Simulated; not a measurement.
**RbAu under changes of volume**

One of the cells (34.410 Å³/atom); the others are scaled copies at fixed shape and fractional positions:

```
CELL_PARAMETERS angstrom
4.09800 0.00000 0.00000
0.00000 4.09800 0.00000
0.00000 0.00000 4.09800
ATOMIC_POSITIONS crystal
Au 0.00000 0.00000 0.00000
Rb 0.50000 0.50000 0.50000
```

* Program: an electronic-structure code
* Functional: PBE0
* Potentials or basis: built-in PAW
* Cutoff: 420 eV (not typed: the program's choice for these potentials)
* k mesh: 4 × 4 × 4
* Occupations: fermi-dirac, width 0.05 eV
* Spin: no spin polarisation

```tsv
volume (Å³/atom)	energy over the lowest point (meV/atom)	pressure (GPa)	gap on the mesh (eV)
32.345	?	?	?
33.034	22.76	2.0	0.80
33.722	15.19	1.6	0.86
34.410	9.27	1.2	0.92
35.098	4.92	0.9	0.98
35.786	1.85	0.6	1.04
36.475	0.00	0.3	1.09
```

What does the run at 32.345 Å³/atom give?

Energy over the lowest point 32.22 meV/atom; pressure 2.4 GPa; gap on the mesh 0.74 eV.

Worked out: A Birch-Murnaghan fit of order 3 (a polynomial in V^(-2/3)) to the other rows has its minimum at 37.39 Å³/atom, just outside them, with B0 = V·E''(V) = 11.5 GPa and B' = 5.3. It gives 32.27 meV/atom at 32.345 Å³/atom, against the run's 32.22, and -dE/dV = 2.5 GPa, against 2.4. A straight line through the other rows of the gap, of slope 2.96 eV per unit of ln V, extrapolates to 0.74 eV, against the run's 0.74.

Energies are extrapolated to zero smearing.

Caveats: spin-orbit coupling is left out, which moves the levels of the heavy elements; the PAW data sets come from PBE, with cores solved anew for the run's functional, which leaves a small shift of forces and pressure; the thresholds are loose for stress.

A mesh can miss the band edges.

Run times: 7 timed runs behind this (PBE0 single point; inputs of 2 atoms) took 21 to 57 s of wall time each (median 29 s), on one NVIDIA H100 GPU, with 2 threads of AMD EPYC 7R13 (Zen 3). The hosts were shared, so the times are rough. The program was a development build.
